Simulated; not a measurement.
**LiCaAlF₆: Field gradients at the nuclei**

The cell is a COD entry, atoms as given.

```xyz
18
Lattice="4.9960 0.0000 0.0000 -2.4980 4.3267 0.0000 0.0000 0.0000 9.6360" Properties=species:S:1:pos:R:3 pbc="T T T"
Li    0.0000    2.8844    2.4090
Li    2.4980    1.4422    7.2270
Ca    0.0000    0.0000    0.0000
Ca    0.0000    0.0000    4.8180
Al    2.4980    1.4422    2.4090
Al    0.0000    2.8844    7.2270
F     1.7963    0.1380    1.3857
F     3.9783    1.4866    1.3857
F     1.7194    2.7020    1.3857
F     3.2766    2.7020    3.4323
F     3.1997    0.1380    3.4323
F     1.0177    1.4866    3.4323
F     0.7017    4.1886    8.2503
F    -1.4803    2.8400    8.2503
F     0.7786    1.6247    8.2503
F    -0.7786    1.6247    6.2037
F    -0.7017    4.1886    6.2037
F     1.4803    2.8400    6.2037
```

Atoms are numbered from 1 in the order listed; like atoms form one site, named after its first atom.

The numbers come from a DFT calculation (PBE, plane waves and PAW, scalar-relativistic, 420 eV cutoff, Γ-centred 5×5×2 k-points, Fermi–Dirac smearing 0.02 eV).

Conventions: |V_zz| ≥ |V_yy| ≥ |V_xx|, η = (V_xx − V_yy)/V_zz, C_Q = eQV_zz/h. Directions are in the Cartesian axes of the cell vectors above, for the atom listed; none is given where the gradient is under 0.02 or η is above 0.95.

```json
{"site": "Li", "first atom": "1", "first shell": "6 F at 2.01 Å", "V_zz (10²¹ V/m²)": "0.006", "η": "0.00", "direction of V_zz (x, y, z)": "–"}
{"site": "Ca", "first atom": "3", "first shell": "6 F at 2.27 Å", "V_zz (10²¹ V/m²)": "-1.20", "η": "0.00", "direction of V_zz (x, y, z)": "0.00 0.00 1.00"}
{"site": "Al", "first atom": "5", "first shell": "6 F at 1.80 Å", "V_zz (10²¹ V/m²)": "0.11", "η": "0.00", "direction of V_zz (x, y, z)": "0.00 0.00 1.00"}
{"site": "F", "first atom": "7", "first shell": "1 Al at 1.80 Å, 1 Li at 2.01 Å, 1 Ca at 2.27 Å", "V_zz (10²¹ V/m²)": "6.10", "η": "0.51", "direction of V_zz (x, y, z)": "0.47 0.66 0.59"}
```

An axis of threefold or higher order runs through Li, Ca and Al, so V_zz lies along it and η is zero. At F V_zz points along its shortest bond, to Al (within 7°).

At this cell the principal stresses reach 5 GPa in size with PBE, which can matter for small gradients. The largest force is 0.4 eV/Å, so the atoms aren't at the calculated equilibrium and relaxing them would move these values.

Run time: the run behind this (18 atoms in its input) took 14 s of wall time on one thread of Arm Neoverse V2. Launch command: `dft run input.yaml --threads 1 --pin off --max-ram 2560MiB --backend cpu --events-out ev --progress --plain --runs-dir out`. The host was shared, so the time is rough. The program was a development build.
